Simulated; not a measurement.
A plane-wave DFT run (scalar-relativistic PAW potentials unless the input names others): input and command.

```yaml
crystal:
  lattice:
    - [0.0, 2.6138775222, 2.6138775222]
    - [2.6138775222, 0.0, 2.6138775222]
    - [2.6138775222, 2.6138775222, 0.0]
  atoms:
    - { symbol: Ba, position: [0.0, 0.0, 0.0] }
    - { symbol: O, position: [0.5, 0.5, 0.5] }
basis:
  ecutwfc: 420
kpoints:
  mp_grid: { grid: [8, 8, 8] }
hamiltonian:
  xc: pbesol
scf:
  occupations: { method: methfessel_paxton, width: 5.0 }
  max_iter: 75
output:
  forces: true
  eigenvalues: true
  stress: true
```

```bash
dft run input.yaml --threads 1 --pin off --max-ram 1228MiB --backend cpu --events-out ev --progress --plain --runs-dir out
```

Abridged log:
```
Basis set: ecut = 420 eV, 725 PW (Γ), exchange–correlation on 50×50×50 points (8 copies of the dense FFT grid, shifted against one another)
Bands: 23, of which v1, the nominal top of the filled ones, is band 8 counted from 1 (7 counted from 0)
Symmetry: 48 space group operations
k-points: 29 of 512
SCF iter   1: F=—  HF=-6424.335182 eV  |F-HF|=—  |Δ(HF+E_count)|=         —  Δρ=3.56e-2  dr2=5.35e-1  ethr=1.77e-3  ⟨swp⟩=8.3  Hψ=4613  notcnv=0
SCF iter   2: F=—  HF=-6424.201148 eV  |F-HF|=—  |Δ(HF+E_count)|=   1.34e-1  S|Δr|=    0.00e0  Δρ=2.42e-2  dr2=2.65e-1  ethr=1.77e-3  ⟨swp⟩=1.0  Hψ=899  notcnv=0
SCF iter   3: F=—  HF=-6424.083560 eV  |F-HF|=—  |Δ(HF+E_count)|=   1.18e-1  S|Δr|=    0.00e0  Δρ=6.51e-3  dr2=1.90e-2  ethr=1.66e-3  ⟨swp⟩=2.0  Hψ=1270  notcnv=0
SCF iter   4: F=—  HF=-6424.080929 eV  |F-HF|=—  |Δ(HF+E_count)|=   2.63e-3  S|Δr|=    0.00e0  Δρ=1.00e-3  dr2=5.05e-4  ethr=1.19e-4  ⟨swp⟩=2.8  Hψ=1254  notcnv=0
SCF iter   5: F=—  HF=-6424.080371 eV  |F-HF|=—  |Δ(HF+E_count)|=   5.57e-4  S|Δr|=    0.00e0  Δρ=4.67e-4  dr2=1.13e-4  ethr=3.16e-6  ⟨swp⟩=2.0  Hψ=1334  notcnv=0
SCF iter   6: F=—  HF=-6424.080297 eV  |F-HF|=—  |Δ(HF+E_count)|=   7.47e-5  S|Δr|=    0.00e0  Δρ=7.41e-5  dr2=2.84e-6  ethr=7.05e-7  ⟨swp⟩=2.0  Hψ=1209  notcnv=0
SCF iter   7: F=—  HF=-6424.080296 eV  |F-HF|=—  |Δ(HF+E_count)|=   5.87e-7  S|Δr|=    0.00e0  Δρ=8.07e-6  dr2=3.14e-8  ethr=6.25e-10  ⟨swp⟩=5.1  Hψ=3610  notcnv=0
SCF iter   8: F=-6424.080296 eV  HF=-6424.080296 eV  |F-HF|=4.37e-11  |Δ(HF+E_count)|=   2.04e-8  S|Δr|=    0.00e0  Δρ=3.68e-7  dr2=6.15e-11  ethr=1.96e-10  ⟨swp⟩=2.0  Hψ=2328  notcnv=0
SCF 1 converged in 8 iterations: F = -6424.080296 eV  dr2 = 6.15e-11
SCF converged after 8 iterations
Stability not checked: this state was not tested for a lower state beside it, because cold or Methfessel-Paxton smearing, or corrected tetrahedra, fill the levels in a way that the test cannot read (fill_not_monotonic; see scf.lower_state_search)
Free energy (F): -6424.080296 eV
Harris-Foulkes:  -6424.080296 eV  (|F-HF|=4.37e-11)
Internal energy: -6429.064926 eV  (E = F + TS)
E sigma→0 (E₀):  -6425.326453 eV
Entropy (-TS):   4.984630 eV (2492.315 meV/atom)
Fermi energy:    13.087655 eV
Step filling:    the computed levels leave a gap of 1.3944 eV = 0.3 smearing widths at the electron count; against every level under it full and every level over it empty, smearing changes F+E_penalty+E_count by +2121.601 meV and its σ→0 estimate by +875.443 meV
--- Forces (eV/Å), atoms counted from 1 ---
  atom   1  Ba     0.00000000     0.00000000     0.00000000
  atom   2  O      0.00000000     0.00000000     0.00000000
--- Stress (GPa, compression-positive) ---
        1.913521       0.000000       0.000000
        0.000000       1.913521       0.000000
        0.000000       0.000000       1.913521
  P = ⅓ Tr σ = 1.9135 GPa (19.135 kbar)
```

**Question.** Find the fault.

**Answer.** The fault is a smearing of electronvolts (scf.occupations: {"method": "fixed"} → {"method": "methfessel_paxton", "width": 5.0}, the first being the value of the sound run). Setting it back cures it. A reference run on usual settings, whose relaxation ended at this geometry, converged, and the end of its own relaxation has pressure 16.00 GPa, largest force 0.000 eV/Å, gap on the mesh 1.15 eV (its cell was held, or driven to that pressure on purpose).

Timing: of two timed runs behind this (inputs of 2 atoms), the shorter took 2 s of wall time and the longer 8.3 s, on one thread (processor not recorded). Of these: PBEsol cell relaxation, 8.3 s. The program was a development build.
